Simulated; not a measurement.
# EuZn2Sb2 (P-3m1): a series of runs

The runs below take EuZn2Sb2 through single point, with PBE.

Everything below comes from runs of the program. Logs are shortened: lines on timing, memory, paths and dates and some standing lists are left out, and cuts for length are marked.

## (1) Starting point

Symmetry: P-3m1, No. 164, trigonal system. Conventional cell: a = 4.511 Å, b = 4.511 Å, c = 7.523 Å, α = 90.00°, β = 90.00°, γ = 120.00°. Around Eu (site symmetry -3m) lie 6 Sb at 3.29 Å and 6 Zn at 3.77 Å. Sb (site symmetry 3m) has 4 Zn at 2.70 to 2.79 Å as nearest neighbours. Zn (site symmetry 3m) has 4 Sb at 2.70 to 2.79 Å as nearest neighbours.

The cell is a database's computed one.

## (2) Single point, PBE, collinear spin, program default start

Contents of input.yaml:

```yaml
crystal:
  lattice:
    - [4.5108652591, 0.0, 0.0]
    - [-2.2554326296, 3.9065239075, 0.0]
    - [0.0, 0.0, 7.52254615]
  atoms:
    - { symbol: Eu, position: [0.0, 0.0, 0.0] }
    - { symbol: Sb, position: [0.3333333333, 0.6666666667, 0.26742567] }
    - { symbol: Sb, position: [0.6666666667, 0.3333333333, 0.73257433] }
    - { symbol: Zn, position: [0.3333333333, 0.6666666667, 0.63849701] }
    - { symbol: Zn, position: [0.6666666667, 0.3333333333, 0.36150299] }
hamiltonian:
  xc: pbe
  pseudopotentials: { kind: paw }
magnetization:
  spin_polarized: true
  initial_magnetization: 0.0
  spin_locking: { lock_magnetization: hard }
kpoints:
  mp_grid: { grid: [6, 6, 3] }
scf:
  occupations: { method: fermi_dirac, width: 0.05 }
  lower_state_search: "off"
output:
  forces: true
  stress: true
  eigenvalues: true
```

Potentials or basis: built-in PAW.

Launch:

```console
dft run input.yaml --threads 2 --pin off --max-ram 5632MiB --backend cpu --events-out ev --progress --plain --runs-dir out
```

Standard output:

```text
Warning: output.stress: scf.convergence.dr2_threshold = 1e-7 eV (the SCF's general default) is looser than the 5e-10 eV advised for a printed stress (1e-10 eV for each atom of the cell: 5). What an SCF threshold leaves in a stress goes as its square root, and in the free energy as the threshold itself, and one threshold admits the most on a small cell: of the crystals measured, under no hybrid functional and no lock of the moments, on runs that ended without the residual-converged pass, on stresses that held no estimate of that error, the worst erred by over 100 MPa in a component at 1e-7 eV an atom and by under 5 at 1e-10. Set scf.convergence.dr2_threshold to 5e-10 eV or tighter. The threshold is an SCF's pass mark: one that does not reach it within its budget of iterations ends unconverged, or closes short of it on a stop that the run arms, and scf.convergence.dr2_threshold's page says what that costs each kind of run
Warning: RAYON_NUM_THREADS=2 ignored (pool sized by the plan → 2); use --threads N
Engine: dft, aarch64-unknown-linux-gnu
Pseudopotentials: kind: paw
Pseudopotential: Eu, paw, valence charge 17, recommended cutoff 420 eV (normal), Eu.paw
Pseudopotential: Sb, paw, valence charge 15, recommended cutoff 420 eV (normal), Sb.paw
Pseudopotential: Zn, paw, valence charge 12, recommended cutoff 420 eV (normal), Zn.paw
Functional definition: PBE
  parameter kappa = 0.804
  parameter beta = 0.06672455060314922
  exchange = pbe_x(kappa = kappa, mu = beta*pi^2/3)
  correlation = pbe_c(beta = beta)
Crystal: 5 atoms, lattice volume = 132.561 Å³
Basis set: ecut = 420 eV, 2575 PW (Γ), exchange–correlation on 64×64×108 points (8 copies of the dense FFT grid, shifted against one another)
Bands: 43, of which v1, the nominal top of the filled ones, is band 36 counted from 1 (35 counted from 0)
Symmetry: 12 space group operations
Space group: P-3m1 (ITA 164), of the structure as read, at distance tolerance 5.1e-5 Å
k-points: 17 of 108
Non-local potential: Eu, projectors of the file, l = 0: 3, l = 1: 2, l = 2: 2, l = 3: 3
Non-local potential: Sb, projectors of the file, l = 0: 2, l = 1: 2, l = 2: 2, l = 3: 2
Non-local potential: Zn, projectors of the file, l = 0: 2, l = 1: 2, l = 2: 3, l = 3: 1
PAW form: soft (Blöchl's): semilocal exchange-correlation on the pseudo side does not see the compensation charge
PAW one-centre angular grid: Eu, 590 points (default); XC on 64 Gauss nodes
PAW one-centre angular grid: Sb, 590 points (default); XC on 64 Gauss nodes
PAW one-centre angular grid: Zn, 590 points (default); XC on 64 Gauss nodes
Initial density: superposition of atomic densities (chi_scale 0.1, normalization cell, long waves kept (reshape's long-wave potential 0.08 eV rms))
Initial wavefunctions: pseudopotential atomic-orbital guess
Functional: x = pbe(κ = 0.804, μ = 0.2195149727645171), c = pbe(β = 0.06672455060314922)
SCF iter   1: F=—  HF=-28370.326134 eV  |F-HF|=—  |Δ(HF+E_count)|=         —  Δρ=9.63e-2 (↑9.63e-2 ↓9.63e-2)  dr2=5.84e1  dr2_m=0.00e0  M=0.000 μB ∫|m|=0.000 μB  β_m=0.30  ethr=3.10e-3  ⟨swp⟩=6.8  Hψ=3047  notcnv=0
preconditioner: auto → Kerker (q_TF=auto, 2.459 Å⁻¹)  [metal: Δε(μ)=0.007 eV  Ē_g=13.477 eV  σ=0.050 eV  W_gap=0.04  n_scr=34 (ndim 8)  ℏωp=26.8 eV  f_vac=0.016  D(μ)=49.87/eV (n_scr^D=1284)]
spin=Collinear: Kerker preconditioning applied to the charge; magnetization (m = ρ↑ − ρ↓) channel mixes plain (no charge-response kernel on spin).
SCF iter   2: F=—  HF=-28393.490477 eV  |F-HF|=—  |Δ(HF+E_count)|=    2.32e1  Δρ=2.77e-1 (↑2.77e-1 ↓2.77e-1)  dr2=4.39e2  dr2_m=0.00e0  M=0.000 μB ∫|m|=0.000 μB  β_m=0.19  ethr=3.10e-3  ⟨swp⟩=9.0  Hψ=2109  notcnv=0  defer=7  recentre
SCF iter   3: F=—  HF=-28368.751557 eV  |F-HF|=—  |Δ(HF+E_count)|=    2.47e1  Δρ=1.50e-2 (↑1.50e-2 ↓1.50e-2)  dr2=7.83e-1  dr2_m=0.00e0  M=0.000 μB ∫|m|=0.000 μB  β_m=0.45  ethr=3.10e-3  ⟨swp⟩=4.8  Hψ=1853  notcnv=0  defer=12
SCF iter   4: F=—  HF=-28369.849664 eV  |F-HF|=—  |Δ(HF+E_count)|=    1.10e0  Δρ=5.56e-2 (↑5.56e-2 ↓5.56e-2)  dr2=6.50e0  dr2_m=0.00e0  M=0.000 μB ∫|m|=0.000 μB  β_m=0.29  ethr=1.10e-3  ⟨swp⟩=3.7  Hψ=1600  notcnv=0  recentre
SCF iter   5: F=—  HF=-28368.770000 eV  |F-HF|=—  |Δ(HF+E_count)|=    1.08e0  Δρ=2.20e-2 (↑2.20e-2 ↓2.20e-2)  dr2=2.34e0  dr2_m=0.00e0  M=0.000 μB ∫|m|=0.000 μB  β_m=0.22  ethr=1.10e-3  ⟨swp⟩=2.3  Hψ=922  notcnv=0
SCF iter   6: F=—  HF=-28368.692235 eV  |F-HF|=—  |Δ(HF+E_count)|=   7.78e-2  Δρ=1.40e-2 (↑1.40e-2 ↓1.40e-2)  dr2=5.41e-1  dr2_m=0.00e0  M=0.000 μB ∫|m|=0.000 μB  β_m=0.24  ethr=1.10e-3  ⟨swp⟩=2.2  Hψ=785  notcnv=0
SCF iter   7: F=—  HF=-28368.679020 eV  |F-HF|=—  |Δ(HF+E_count)|=   1.32e-2  Δρ=8.76e-3 (↑8.76e-3 ↓8.76e-3)  dr2=1.40e-1  dr2_m=0.00e0  M=0.000 μB ∫|m|=0.000 μB  β_m=0.23  ethr=7.63e-4  ⟨swp⟩=2.6  Hψ=925  notcnv=0
SCF iter   8: F=—  HF=-28368.689149 eV  |F-HF|=—  |Δ(HF+E_count)|=   1.01e-2  Δρ=7.40e-3 (↑7.40e-3 ↓7.40e-3)  dr2=1.65e-1  dr2_m=0.00e0  M=0.000 μB ∫|m|=0.000 μB  β_m=0.13  ethr=1.98e-4  ⟨swp⟩=1.4  Hψ=747  notcnv=0
SCF iter   9: F=—  HF=-28368.705866 eV  |F-HF|=—  |Δ(HF+E_count)|=   1.67e-2  Δρ=7.80e-3 (↑7.80e-3 ↓7.80e-3)  dr2=1.11e-1  dr2_m=0.00e0  M=0.000 μB ∫|m|=0.000 μB  β_m=0.07  ethr=1.98e-4  ⟨swp⟩=2.0  Hψ=772  notcnv=0
SCF iter  10: F=—  HF=-28368.716387 eV  |F-HF|=—  |Δ(HF+E_count)|=   1.05e-2  Δρ=3.34e-3 (↑3.34e-3 ↓3.34e-3)  dr2=2.84e-2  dr2_m=0.00e0  M=0.000 μB ∫|m|=0.000 μB  β_m=0.63  ethr=1.56e-4  ⟨swp⟩=2.0  Hψ=799  notcnv=0
SCF iter  11: F=—  HF=-28368.722645 eV  |F-HF|=—  |Δ(HF+E_count)|=   6.26e-3  Δρ=3.04e-3 (↑3.04e-3 ↓3.04e-3)  dr2=1.62e-2  dr2_m=0.00e0  M=0.000 μB ∫|m|=0.000 μB  β_m=0.82  ethr=4.00e-5  ⟨swp⟩=1.5  Hψ=860  notcnv=0
SCF iter  12: F=—  HF=-28368.728060 eV  |F-HF|=—  |Δ(HF+E_count)|=   5.42e-3  Δρ=3.83e-3 (↑3.83e-3 ↓3.83e-3)  dr2=5.11e-2  dr2_m=0.00e0  M=0.000 μB ∫|m|=0.000 μB  β_m=0.60  ethr=2.27e-5  ⟨swp⟩=1.9  Hψ=1292  notcnv=0  recentre
[... 11 lines left out ...]
SCF iter  24: F=—  HF=-28368.730779 eV  |F-HF|=—  |Δ(HF+E_count)|=   3.84e-6  Δρ=6.41e-5 (↑6.41e-5 ↓6.41e-5)  dr2=1.53e-5  dr2_m=0.00e0  M=0.000 μB ∫|m|=0.000 μB  β_m=0.81  ethr=2.84e-8  ⟨swp⟩=2.0  Hψ=1155  notcnv=0
SCF iter  25: F=—  HF=-28368.730786 eV  |F-HF|=—  |Δ(HF+E_count)|=   6.38e-6  Δρ=1.23e-4 (↑1.23e-4 ↓1.23e-4)  dr2=2.86e-5  dr2_m=0.00e0  M=0.000 μB ∫|m|=0.000 μB  β_m=0.55  ethr=2.15e-8  ⟨swp⟩=2.0  Hψ=1141  notcnv=0  recentre
SCF iter  26: F=—  HF=-28368.730782 eV  |F-HF|=—  |Δ(HF+E_count)|=   3.82e-6  Δρ=2.62e-5 (↑2.62e-5 ↓2.62e-5)  dr2=2.37e-6  dr2_m=0.00e0  M=0.000 μB ∫|m|=0.000 μB  β_m=0.71  ethr=2.15e-8  ⟨swp⟩=1.5  Hψ=766  notcnv=0
SCF iter  27: F=—  HF=-28368.730782 eV  |F-HF|=—  |Δ(HF+E_count)|=   4.05e-7  Δρ=3.22e-5 (↑3.22e-5 ↓3.22e-5)  dr2=5.95e-6  dr2_m=0.00e0  M=0.000 μB ∫|m|=0.000 μB  β_m=0.59  ethr=3.34e-9  ⟨swp⟩=2.2  Hψ=1144  notcnv=0
SCF iter  28: F=—  HF=-28368.730782 eV  |F-HF|=—  |Δ(HF+E_count)|=   4.98e-8  Δρ=6.35e-6 (↑6.35e-6 ↓6.35e-6)  dr2=2.52e-7  dr2_m=0.00e0  M=0.000 μB ∫|m|=0.000 μB  β_m=0.62  ethr=3.34e-9  ⟨swp⟩=2.0  Hψ=781  notcnv=0
SCF iter  29: F=—  HF=-28368.730782 eV  |F-HF|=—  |Δ(HF+E_count)|=   6.46e-8  Δρ=7.55e-6 (↑7.55e-6 ↓7.55e-6)  dr2=3.45e-7  dr2_m=0.00e0  M=0.000 μB ∫|m|=0.000 μB  β_m=0.56  ethr=3.55e-10  ⟨swp⟩=2.0  Hψ=964  notcnv=0
SCF iter  30: F=—  HF=-28368.730782 eV  |F-HF|=—  |Δ(HF+E_count)|=   5.11e-9  Δρ=5.33e-6 (↑5.33e-6 ↓5.33e-6)  dr2=1.85e-7  dr2_m=0.00e0  M=0.000 μB ∫|m|=0.000 μB  β_m=0.57  ethr=3.55e-10  ⟨swp⟩=1.0  Hψ=731  notcnv=0
iter 31 met the thresholds in force, and the SCF goes on: an eigenvalue changes by 0.61 meV, over its tolerance of 0.50 meV (output.eigenvalues, Limitations)
SCF iter  31: F=-28368.730782 eV  HF=-28368.730782 eV  |F-HF|=7.62e-9  |Δ(HF+E_count)|=   8.88e-9  Δρ=1.04e-6 (↑1.04e-6 ↓1.04e-6)  dr2=1.11e-8  dr2_m=0.00e0  M=0.000 μB ∫|m|=0.000 μB  β_m=0.56  ethr=1.41e-10  ⟨swp⟩=4.1  Hψ=1988  notcnv=0
SCF iter  32: F=-28368.730782 eV  HF=-28368.730782 eV  |F-HF|=3.67e-9  |Δ(HF+E_count)|=   2.35e-9  Δρ=1.09e-6 (↑1.09e-6 ↓1.09e-6)  dr2=3.83e-9  dr2_m=0.00e0  M=0.000 μB ∫|m|=0.000 μB  ethr=1.57e-11  ⟨swp⟩=2.0  Hψ=1978  notcnv=0
SCF 1 converged in 32 iterations: F = -28368.730782 eV  dr2 = 3.83e-9
SCF converged after 32 iterations
Stability checked in part: among states of this total moment the steps that led to this state did not find it unstable. No probe was made; neither looks for a lower state of another moment (fixed_total_moment; see scf.lower_state_search)
an eigenvalue changed by more than its tolerance at an iteration that met the thresholds in force, so the SCF went on 1 time: the last check found none over its tolerance
Magnetization: 0.0000 μB (35.5000 up, 35.5000 down)
Absolute magnetization: 0.0000 μB (∫|ρ↑−ρ↓|)
Spin contamination: 0.0000 ħ² per cell (⟨S²⟩ above its minimum at these occupations)
Per-site moments (μB) at R_I (Å): [(0.0, 1.3574735308960126), (0.0, 1.113251512646782), (0.0, 1.113251512646782), (0.0, 1.113251512646782), (0.0, 1.113251512646782)]
Free energy (F): -28368.730782 eV
Harris-Foulkes:  -28368.730782 eV  (|F-HF|=3.67e-9)
Internal energy: -28368.478271 eV  (E = F + TS)
E sigma→0 (E₀):  -28368.604527 eV
Entropy (-TS):   -0.252511 eV (-50.502 meV/atom)
Fermi energy:    10.038328 (↑ 10.038328, ↓ 10.038328) eV
--- Per-component energies (eV) ---
  E_band       = -300.107614
  E_kinetic    = 1036.052003
  E_local      = -8824.882680  (includes V_loc(G=0)·N_el)
  E_nonlocal   = 2410.750179
  E_hartree    = 3785.127169
  E_xc         = -731.889158
  E_vxc        = -503.695942  (∫ρ·V_xc dr)
  E_paw        = -19182.443058  (= ΣΔE_a)
  E_vpaw       = -1988.587841  (= ΣTr[D̂ρ^β])
  E_aug_tail   = -0.000714  (compensation charges beyond the density's cutoff)
  E_ewald      = -6861.192012
  E_smearing   = -0.252511  (= −TS)
  E_closure    = 0.000000  (closes the sum)
  Σ components = -28368.730782   (vs F -28368.730782, Δ=0.00e0)
--- Forces (eV/Å), atoms counted from 1 ---
  atom   1  Eu     0.00000000    -0.00000000     0.00000000
  atom   2  Sb     0.00000000     0.00000000    -0.30851663
  atom   3  Sb    -0.00000000    -0.00000000     0.30851663
  atom   4  Zn     0.00000000     0.00000000     0.07165179
  atom   5  Zn    -0.00000000    -0.00000000    -0.07165179
  max |Σ_I F_I| component: 9.25e-18 eV/Å
--- Stress (GPa, compression-positive) ---
        0.287631       0.000000      -0.000000
        0.000000       0.287631      -0.000000
       -0.000000      -0.000000      -2.080622
  P = ⅓ Tr σ = -0.5018 GPa (-5.018 kbar)
--- Band table (eV; the first three rows and the last of 34) ---
  k-point 0 ↑: bands = ["-31.1240", "-18.8855", "-18.8855", "-18.8851", "-18.8851", "-18.8559", "-18.8556", "-18.8551", "-18.8551", "-18.8538", "-18.8538", "-10.1243", "-10.0478", "-10.0478", "-1.0971", "0.0701", "2.2112", "2.2112", "2.2483", "2.2483", "2.3738", "2.3738", "2.4339", "2.5082", "2.5082", "2.5331", "4.7757", "8.2247", "8.2247", "9.2432", "9.3801", "9.3801", "9.5584", "9.9520", "9.9520", "9.9692", "10.1803", "10.4781", "10.4781", "10.7343", "10.7412", "11.1598", "11.5525"]
  k-point 1 ↑: bands = ["-31.1240", "-18.8861", "-18.8861", "-18.8846", "-18.8846", "-18.8558", "-18.8556", "-18.8548", "-18.8548", "-18.8540", "-18.8540", "-10.1248", "-10.0478", "-10.0478", "-0.9103", "-0.2024", "2.2076", "2.2076", "2.2515", "2.2515", "2.3762", "2.3762", "2.3827", "2.4433", "2.5057", "2.5057", "5.6088", "8.0236", "8.4623", "8.4623", "9.0413", "9.0413", "9.3937", "9.9402", "9.9402", "9.9692", "10.0584", "10.2461", "10.2461", "10.3098", "11.2277", "11.5463", "11.5463"]
  k-point 2 ↑: bands = ["-31.1232", "-18.8859", "-18.8852", "-18.8850", "-18.8843", "-18.8556", "-18.8554", "-18.8552", "-18.8551", "-18.8538", "-18.8535", "-10.1166", "-10.0752", "-10.0536", "-0.8876", "0.1396", "2.2168", "2.2298", "2.2670", "2.2720", "2.3526", "2.3677", "2.4329", "2.4771", "2.5056", "2.5923", "5.0647", "6.6852", "7.8488", "8.0051", "8.9720", "9.0865", "9.8922", "9.9392", "9.9797", "10.0586", "10.1462", "10.1806", "10.2623", "10.6920", "11.1968", "11.6324", "12.2200"]
  k-point 16 ↓: bands = ["-31.1205", "-18.8850", "-18.8844", "-18.8844", "-18.8829", "-18.8555", "-18.8555", "-18.8555", "-18.8534", "-18.8532", "-18.8532", "-10.1218", "-10.1218", "-10.0891", "0.2401", "0.2401", "2.3089", "2.3253", "2.3344", "2.3344", "2.3550", "2.3887", "2.3887", "2.4594", "2.6926", "2.6926", "4.6381", "4.6381", "5.9813", "7.0013", "7.7778", "7.7778", "9.8903", "9.9023", "9.9023", "10.0809", "10.0809", "10.1809", "10.2684", "11.3006", "11.3006", "12.5983", "13.4296"]
```

Wall time 10 s (2 threads of Arm Neoverse V2, shared host); peak memory 0.52 GiB.

What came out:

* Free energy: -28368.7308 eV
* Pressure: -0.5 GPa
* Largest force: 0.309 eV/Å
* Net moment: 0.00 μB per cell
* Absolute moment: 0.00 μB per cell

Forces in eV/Å, atoms in the order of the input:
```
Eu   0.000  0.000  0.000
Sb   0.000  0.000 -0.309
Sb   0.000  0.000  0.309
Zn   0.000  0.000  0.072
Zn   0.000  0.000 -0.072
```

Caveat: spin-orbit coupling is left out, which moves the levels of the heavy elements; the total moment is fixed, so each spin has its own Fermi level; without U or exact exchange the f levels are misplaced, which can close gaps and shift moments and volumes; the thresholds are loose for stress.

(Part 1 of 3 ends here.)
